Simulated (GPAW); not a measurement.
# SiNi (P2_13) in GPAW: notebook

One crystal, SiNi, is run at these levels: optPBE-vdW, PBEsol+D3(BJ), LDA; tasks: equation of state.

Everything below comes from runs of GPAW 26.7.0. Logs are shortened: lines on timing, memory, paths and dates and some standing lists are left out, and cuts for length are marked. The log counts tension as positive stress, the text compression.

## Step 1: The structure

It takes space group P2_13 (No. 198, cubic). The conventional cell has a = 4.504 Å, b = 4.504 Å, c = 4.504 Å, α = 90.00°, β = 90.00°, γ = 90.00°. Ni (site symmetry 3) has 7 Si at 2.36 to 2.44 Å as nearest neighbours. Si (site symmetry 3) is surrounded by 7 Ni at 2.36 to 2.44 Å.

The cell is a database's computed one.

## Step 2: Equation of state, optPBE-vdW, collinear spin, ferromagnetic start

run.py reads:

```python
from ase.eos import EquationOfState
from ase.io import Trajectory, read
from ase.units import GPa
from gpaw import GPAW, PW

atoms = read('POSCAR')
atoms.set_initial_magnetic_moments([1.0, 1.0, 1.0, 1.0, 0.0, 0.0, 0.0, 0.0])

traj = Trajectory('eos.traj', 'w')
volumes, energies = [], []
for x in [0.94, 0.96, 0.98, 1.0, 1.02, 1.04, 1.06]:
    a = atoms.copy()
    a.set_cell(atoms.cell * x**(1 / 3), scale_atoms=True)
    calc = GPAW(mode=PW(600),
                xc={'name': 'optPBE-vdW', 'backend': 'libvdwxc'},
                kpts={'size': (4, 4, 4), 'gamma': True},
                occupations={'name': 'fermi-dirac', 'width': 0.05},
                nbands=68,
                convergence={'density': 1e-05, 'energy': 1e-05},
                maxiter=150,
                txt=f'eos-{x:.2f}.txt')
    a.calc = calc
    energies.append(a.get_potential_energy(force_consistent=True))
    volumes.append(a.get_volume())
    calc.write(f'eos-{x:.2f}.gpw')
    traj.write(a)
    print(f'{x:.2f} {volumes[-1]:10.4f} A^3 {energies[-1]:14.6f} eV', flush=True)

v0, e0, B = EquationOfState(volumes, energies, eos='birchmurnaghan').fit()
print(f'V0 = {v0:.4f} A^3, E0 = {e0:.6f} eV, B0 = {B / GPa:.2f} GPa')
```

POSCAR reads:

```
SiNi
1.0
    4.5036940000      0.0000000000      0.0000000000
    0.0000000000      4.5036940000      0.0000000000
    0.0000000000      0.0000000000      4.5036940000
Ni Si
4 4
Direct
    0.1495040000      0.1495040000      0.1495040000
    0.6495040000      0.3504960000      0.8504960000
    0.8504960000      0.6495040000      0.3504960000
    0.3504960000      0.8504960000      0.6495040000
    0.8468300000      0.8468300000      0.8468300000
    0.3468300000      0.6531700000      0.1531700000
    0.1531700000      0.3468300000      0.6531700000
    0.6531700000      0.1531700000      0.3468300000
```

Potentials or basis: GPAW PAW data sets (gpaw-data 1.2.1), pw.

Command:

```console
$ OMP_NUM_THREADS=1 python run.py
```

The program printed:

```text
__  _  _
 | _ |_)|_||  |
 |__||  | ||/\| - 26.7.0

Input parameters:
  mode=PW(ecut=600.0),
  convergence={'density': 1e-05, 'energy': 1e-05},
  kpts=MonkhorstPack(size=(4, 4, 4), gamma=True),
  maxiter=150,
  nbands=68,
  occupations=Occupations(name='fermi-dirac', width=0.05),
  xc=XC(name='optPBE-vdW', backend='libvdwxc')

Diagonalizing LCAO Hamiltonian
Converting LCAO to pw mode
    .----------.
   /|        Si|
  / |  Ni      |
 *  |    Ni    |
 |  Si      Ni |
 |  .--Si------.
 | /     Si   /
 |/Ni        /
 *----------*

Atoms  # Å, Bohr magnetons
|   | symbol |        x |        y |        z |    initial magnetic moments |
|---|--------|----------|----------|----------|-----------------------------|
| 0 |     Ni | 0.664220 | 0.664220 | 0.664220 | ( 0.0000,  0.0000,  1.0000) |
| 1 |     Ni | 2.885633 | 1.557193 | 3.778606 | ( 0.0000,  0.0000,  1.0000) |
| 2 |     Ni | 3.778606 | 2.885633 | 1.557193 | ( 0.0000,  0.0000,  1.0000) |
| 3 |     Ni | 1.557193 | 3.778606 | 2.885633 | ( 0.0000,  0.0000,  1.0000) |
| 4 |     Si | 3.762318 | 3.762318 | 3.762318 | ( 0.0000,  0.0000,  0.0000) |
| 5 |     Si | 1.540905 | 2.901921 | 0.680508 | ( 0.0000,  0.0000,  0.0000) |
| 6 |     Si | 0.680508 | 1.540905 | 2.901921 | ( 0.0000,  0.0000,  0.0000) |
| 7 |     Si | 2.901921 | 0.680508 | 1.540905 | ( 0.0000,  0.0000,  0.0000) |

Unit cell  # Å
| periodic |        x |        y |        z |  lengths |    angles |
|----------|----------|----------|----------|----------|-----------|
|      yes | 4.442826 | 0.000000 | 0.000000 | 4.442826 | 90.000000 |
|      yes | 0.000000 | 4.442826 | 0.000000 | 4.442826 | 90.000000 |
|      yes | 0.000000 | 0.000000 | 4.442826 | 4.442826 | 90.000000 |

Number of symmetries: 3
Symmetry operations  # r_c * U_cc + t_c -> r_c
|   | kind |            matrix            |
|---|------|------------------------------|
| 0 |  E   |  1, 0, 0,  0, 1, 0,  0, 0, 1 |
| 1 |  C3  |  0, 1, 0,  0, 0, 1,  1, 0, 0 |
| 2 |  C3  |  0, 0, 1,  1, 0, 0,  0, 1, 0 |

BZ-sampling:
  Number of BZ points: 64
  Number of IBZ points: 14

  Monkhorst-Pack size: [4, 4, 4]
  Monkhorst-Pack shift: [0.125, 0.125, 0.125]

K-points  # in reciprocal-cell coordinates
|     |                                coordinates |     weight |
|-----|--------------------------------------------|------------|
|   0 | (  0.00000000,   0.00000000,   0.00000000) | 0.01562500 |
|   1 | (  0.25000000,   0.00000000,  -0.25000000) | 0.09375000 |
|   2 | (  0.25000000,   0.00000000,   0.00000000) | 0.09375000 |
|   3 | (  0.25000000,   0.25000000,  -0.25000000) | 0.09375000 |
|   4 | (  0.25000000,   0.25000000,   0.00000000) | 0.09375000 |
|   5 | (  0.25000000,   0.25000000,   0.25000000) | 0.03125000 |
|   6 | (  0.50000000,   0.00000000,   0.00000000) | 0.04687500 |
|   7 | (  0.50000000,   0.00000000,   0.25000000) | 0.09375000 |
|   8 | (  0.50000000,   0.25000000,  -0.25000000) | 0.09375000 |
|   9 | (  0.50000000,   0.25000000,   0.00000000) | 0.09375000 |
| ... |                                            |            |
|  13 | (  0.50000000,   0.50000000,   0.50000000) | 0.01562500 |

Plane wave coefficients: 2968
Cutoff: 600.0 eV

Spin-components: 2 (collinear spins)
Bands:           68
Projectors:      44
Spin-degeneracy: 1
Datatype:        complex128

Parallelization:
  kpt:    1
  domain: 1
  band:   1

Density:
  Valence electrons: 80.0
  Components: 2
  Grid points: [27 27 27]
  Charge: 0.0  # |e|

Potential:
  Grid points: [27 27 27]

species:
  Ni:
    name:    Nickel
    Z:       28.0
    valence: 16
    core:    12
    charge:  0.0  # [|e|]
    compensation charges:
      type: gauss
      rc: 0.36  # [Å]
      lmax: 2
    cutoffs:
      filter: 2.14  # [Å]
      core: 1.98  # [Å]
    projectors
    | kind |    occ | energy [eV] | rcut [Å] |
    |------|--------|-------------|----------|
    |   4s |  2.000 |      -5.642 |    1.164 |
    |   3p |  6.000 |     -71.394 |    1.207 |
    |   4p |  0.000 |      -1.226 |    1.207 |
    |   3d |  8.000 |      -8.875 |    1.138 |
    |    s |        |      21.570 |    1.164 |
    |    d |        |      18.337 |    1.138 |

    Using partial waves for Ni as LCAO basis

  Si:
    name:    Silicon
    Z:       14.0
    valence: 4
    core:    10
    charge:  0.0  # [|e|]
    compensation charges:
      type: gauss
      rc: 0.33  # [Å]
      lmax: 2
    cutoffs:
      filter: 1.86  # [Å]
      core: 2.06  # [Å]
    projectors
    | kind |    occ | energy [eV] | rcut [Å] |
    |------|--------|-------------|----------|
    |   3s |  2.000 |     -10.812 |    1.058 |
    |   3p |  2.000 |      -4.081 |    1.058 |
    |    s |        |      16.399 |    1.058 |
    |    p |        |      23.130 |    1.058 |
    |    d |        |       0.000 |    1.058 |

    Using partial waves for Si as LCAO basis

Reference energy: -197017.370790  # eV

eigensolver:
  PPCG
  Converge bands: occupied
  niter=2

density mixing:
  MSR1-Mixer
  Pratt-step length: 0.05
  Maximum mixing coefficient: 0.75
  Old densities: 10
  SVD Regularization: 0.005
  Good broyden scale: 1.0
  Trust region scale: 1.0
  Backstep threshold: 4.0
  History deletion threshold: 6.0
  Fourier metric: weight=20.0, sigma=0.015

occupation numbers:
  Fermi-Dirac:
    width: 0.0500  # eV

poisson solver:
  ecut: 4800.0  # eV

xc functional:
  name: vdW-optPBE with libvdwxc
  Mode: serial
  Semilocal: GGA_X_OPTPBE_VDW+LDA_C_PW with 2 nearest neighbor stencil
  Corresponding non-local functional: vdW-DF
  Local blocksize: 54 x 54 x 54
  PAW datasets: PBE

convergence criteria:
- Maximum integral of absolute [dens]ity change: 1e-05 electrons / valence electron
- Maximum [total energy] change in last 3 cyles: 1e-05 eV / valence electron
- Maximum integral of absolute [eigenst]ate change: 4e-08 eV^2 / valence electron
maximum number of iterations: 150

SCF iterations
|iter     | |      energy | eigst |  dens |  magmom |
|---------|-|-------------|-------|-------|---------|
|iter:   1| | -140.315550 | +0.78 |       |  +4.0053|
|iter:   2| | -139.669359 | -0.70 | -0.96 |  +3.8380|
|iter:   3| | -139.236381 | -1.73 | -1.08 |  +3.1383|
|iter:   4| | -139.486503 | -2.01 | -1.26 |  +2.0363|
|iter:   5| | -139.728519 | -2.36 | -1.55 |  +0.7216|
|iter:   6| | -139.868125 | -2.58 | -1.95 |  +0.1651|
|iter:   7| | -139.748566 | -2.82 | -1.90 |  +0.1100|
|iter:   8| | -139.749735 | -3.79 | -2.22 |  +0.0065|
|iter:   9| | -139.750928 | -4.35 | -2.63 |  +0.0106|
|iter:  10| | -139.750907 | -5.26 | -3.12 |  +0.0032|
|iter:  11| | -139.750906c| -6.38 | -3.72 |  +0.0026|
|iter:  12| | -139.750907c| -7.08 | -4.02 |  +0.0018|
|iter:  13| | -139.750907c| -7.65c| -4.51 |  +0.0008|
|iter:  14| | -139.750907c| -7.91c| -5.00 |  +0.0002|
|iter:  15| | -139.750907c| -8.48c| -5.55c|  +0.0001|

Converged in 15 steps
Energy contributions relative to reference atoms: (reference = -197017.370790)

Energy contributions:
  Kinetic:         103.226060
  Coulomb:         -76.960717
  Zero:              0.111914
  External:          0.000000
  Xc:             -166.111297
  Entropy:          -0.033734
  Spinorbit:         0.000000
  ----------------------------
  Free energy:    -139.767774
  Extrapolated:   -139.750907

dipole moment: (-0.000008, -0.000008, -0.000008)  # |e|*Ang

Total magnetic moment: (0.000000, 0.000000, 0.000087)

Local magnetic moments
|        x |        y |         z |
|----------|----------|-----------|
| 0.000000 | 0.000000 | -0.000000 |  # Ni   0
| 0.000000 | 0.000000 |  0.000004 |  # Ni   1
| 0.000000 | 0.000000 |  0.000004 |  # Ni   2
| 0.000000 | 0.000000 |  0.000004 |  # Ni   3
| 0.000000 | 0.000000 |  0.000011 |  # Si   4
| 0.000000 | 0.000000 |  0.000012 |  # Si   5
| 0.000000 | 0.000000 |  0.000012 |  # Si   6
| 0.000000 | 0.000000 |  0.000012 |  # Si   7

Fermi level: 11.839
Eigenvalues  # (at kpt = [0.000, 0.000, 0.000])
| band index |      eig [eV] | occ [0-1] |      eig [eV] | occ [0-1] |
|------------|---------------|-----------|---------------|-----------|
|          0 |       -53.108 |     1.000 |       -53.108 |     1.000 |
|        ... |               |           |               |           |
|         31 |         9.256 |     1.000 |         9.256 |     1.000 |
|         32 |         9.256 |     1.000 |         9.256 |     1.000 |
|         33 |         9.256 |     1.000 |         9.256 |     1.000 |
|         34 |         9.342 |     1.000 |         9.342 |     1.000 |
|         35 |         9.342 |     1.000 |         9.342 |     1.000 |
|         36 |        10.037 |     1.000 |        10.037 |     1.000 |
[... 8 lines left out ...]
|         45 |        13.838 |     0.000 |        13.838 |     0.000 |
|         46 |        13.838 |     0.000 |        13.838 |     0.000 |
|        ... |               |           |               |           |
|         67 |        30.248 |     0.000 |        30.243 |     0.000 |

No gap
No difference between direct/indirect transitions
# Writing to eos-0.96.gpw (mode='')
```

It took 11 min on 1 thread of Intel Xeon 6985P-C at 2.30GHz (Granite Rapids), shared host; peak memory 0.79 GiB.

Results:

- Equilibrium volume: 12.15 Å³/atom (rough: see the caveat)
- Bulk modulus at fixed shape and positions: 151 GPa (rough)

Energy against volume, from the lowest point:
```
volume (Å³/atom)  energy (meV/atom)
          10.734             100.16
          10.962              67.53
          11.190              42.31
          11.419              23.59
          11.647              10.70
          11.875               3.02
          12.104               0.00
```

Caveat: the k mesh is coarse; the minimum lies near or beyond the end of the volumes run; the cell was scaled at fixed shape and fractional positions, which overstates the stiffness of a crystal with free parameters, most of all of layers and chains; the PAW data sets were made with another functional, which shifts forces and pressure a little.

(Continued in part 2 of 2.)
